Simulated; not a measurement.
TaRu, 2 atoms in the cell. Symmetry: Cmmm, No. 65, orthorhombic system. The conventional cell has a = 3.308 Å, b = 4.683 Å, c = 4.162 Å, α = 90.00°, β = 90.00°, γ = 90.00°. Ta (site symmetry mmm) is surrounded by 4 Ru at 2.66 Å and 4 Ta at 2.87 Å. Ru (site symmetry mmm) is surrounded by 4 Ta at 2.66 Å and 4 Ru at 2.87 Å. The cell comes from a database or a generator and needn't be the stable form of this composition.

| Quantity | Value |
| --- | --- |
| Program | unnamed code |
| Task | single point |
| Functional | PBE |
| Potentials or basis | built-in PAW |
| Cutoff | 420 eV (not typed: the program's choice for these potentials) |
| k mesh | 10 × 10 × 7 |
| Occupations | gaussian, width 0.012 eV |
| Spin | no spin polarisation |

Potentials or basis: built-in PAW.

Command:

```console
$ dft run input.yaml --threads 2 --pin off --max-ram 5632MiB --backend cpu --events-out ev --progress --plain --runs-dir out
```

Hardware: 2 threads of Arm Neoverse V1, on a shared host.

**Question.** How long does it take, and how much memory?

**Answer.** Run time: 2.1 s on 2 threads of Arm Neoverse V1, on a shared host, peak memory 0.35 GiB. Counts: scf iterations 6, plane waves 627, k points 124, bands 19.
